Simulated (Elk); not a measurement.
**Rh: equation of state with LDA**

**What was measured.**

From “Thermal equation of state of rhodium characterized by XRD in a resistively heated diamond anvil cell”, 2024, pmc:11535440, for a bulk crystal of Rh: bulk modulus 264 ± 1 GPa.

Rh:

```xyz
1
Lattice="0.0000 1.8979 1.8979 1.8979 0.0000 1.8979 1.8979 1.8979 0.0000" Properties=species:S:1:pos:R:3 pbc="T T T"
Rh    0.0000    0.0000    0.0000
```

```json
{
  "Program": "Elk 11.2.3 (patched build)",
  "Task": "equation of state",
  "Functional": "LDA",
  "Potentials or basis": "APW+lo converged",
  "rgkmax": "10",
  "k mesh": "12 × 12 × 12",
  "Occupations": "fermi-dirac, width 0.05 eV",
  "Spin": "no spin polarisation"
}
```

* Equilibrium volume: 13.22 Å³/atom
* Bulk modulus: 319 GPa
* Pressure derivative of the bulk modulus: 5.1

Energy against volume, from the lowest point:
```tsv
volume (Å³/atom)	energy (meV/atom)
12.851	10.05
13.125	0.00
13.398	1.76
13.671	13.87
13.945	35.12
14.218	64.41
14.492	100.83
```

All runs of the series together: 2.4 min on 2 threads of AMD EPYC 7R43 64-Core Processor (Zen 3), with other jobs on the host.

Measured bulk modulus of Rh: 264 GPa (quoted in “Thermal equation of state of rhodium characterized by XRD in a resistively heated diamond anvil cell”, 2024, pmc:11535440). This calculation gives 319 GPa (+20.8 %). The fit is for a static lattice scaled at fixed shape and fixed fractional positions.

LDA usually gives volumes a few per cent too small.
